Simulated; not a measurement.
O on an S site in ZnS, calculated

Level of theory: PBEsol, no spin polarisation, scalar-relativistic; plane waves to 420 eV (PAW set soft_2), k-mesh 2×2×2 shifted by half a step.

The relaxed host crystal (Kohn–Sham gap 2.09 eV):

```xyz
2
Lattice="0.0000 2.6781 2.6781 2.6781 0.0000 2.6781 2.6781 2.6781 0.0000" Properties=species:S:1:pos:R:3 pbc="T T T"
Zn    0.0000    0.0000    0.0000
S     1.3390    1.3390    1.3390
```

Supercell of 32 atoms, rows of the matrix [[1,1,-3],[1,1,1],[1,-3,1]] times the cell vectors; O on an S site at (0.250, 0.250, 0.250) in fractions of the cell above. Atoms are relaxed at the host's cell.

Distances from the O atom (Å), by shell of the perfect crystal:

| shell | perfect crystal | relaxed, charge 0 |
| --- | --- | --- |
| 4 Zn | 2.32 | 2.06 |

```
charge  gap of the cell on the mesh (eV)           carriers
     0                              2.86  none in the bands
```

On this mesh the host's own supercell has a gap of 3.74 eV.

Formation energy of the neutral defect: -0.63 eV, taking atoms from and to the elements' standard states (no corrections for gases), so it belongs to those chemical potentials alone.

The negative sign shows that O binds the host's other elements more strongly than S does.

Caveats: semilocal functionals make gaps too small, which shifts levels too; small supercell, so energies and levels can be off by tenths of an eV; the atoms kept the symmetry of the start, so a distorted state could lie lower.

Cost: 4 of the runs behind this (inputs of 2 to 32 atoms) took 0.84 to 36 s of wall time each, on 8 threads of Arm Neoverse V1. Of these: PBEsol cell relaxation (2 atoms), 1.6 s; PBEsol single point (32 atoms), 5.2 s; PBEsol relaxation (32 atoms), 36 s. Each time covers all that its run computed. The machines were shared, and the program was a development build.
